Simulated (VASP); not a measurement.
SrFeO3:

```
Sr Fe O
1.0
     3.82881    0.00000    0.00000
     0.00000    3.82881    0.00000
     0.00000    0.00000    3.82881
Sr Fe O
1 1 3
Direct
  0.00000 0.00000 0.00000
  0.50000 0.50000 0.50000
  0.50000 0.50000 0.00000
  0.50000 0.00000 0.50000
  0.00000 0.50000 0.50000
```

The cell is a database's computed one.

Base run:

```yaml
Program: VASP 6.6.1
Functional: PBEsol
Potentials_or_basis: VASP PAW PBE potentials, release 64 (Sr_sv, Fe, O)
Cutoff: 520 eV
k_mesh: 5 × 5 × 5
Occupations: fermi-dirac, width 0.05 eV
Spin: collinear spin, ferromagnetic start
Starting_moments: "[0.0, 3.0, 0.0, 0.0, 0.0] μB"
```

Its results: pressure -5.9 GPa; net moment 3.10 μB per cell; site moments Sr +0.01; Fe +2.58; O +0.12 μB.

Task: After a change of settings the same cell gave: pressure 1.3 GPa; net moment 3.10 μB per cell; site moments Sr +0.01; Fe +2.59; O +0.11 μB. Which change was it?
A. functional from PBEsol to SCAN; further incar settings from ALGO = Fast; EDIFF = 1e-07 to ALGO = Normal; EDIFF = 1e-07
B. functional from PBEsol to AM05
C. functional from PBEsol to BLYP
D. functional from PBEsol to PBE

Result: D.

PBE binds less tightly than PBEsol, so the same cell stands under more pressure.

Caveats: a cell with one magnetic atom can't hold antiferromagnetic order, which such compounds often take; the PAW data sets were made with another functional, which shifts forces and pressure a little (some runs).

Run times: 11 timed runs behind this (inputs of 5 atoms) took 1.9 to 7.6 min of wall time each (median 3.1 min), on one MPI rank of Intel Xeon Platinum 8559C (Emerald Rapids). Of these: PBEsol band structure, 1.9 min; LDA band structure, 2 min; PBE band structure, 2.2 min; AM05 band structure, 3.1 min; BLYP band structure, 3.7 min; SCAN band structure, 7.2 min. This isn't a like-for-like benchmark. The hosts were shared with other jobs, which can slow a run.
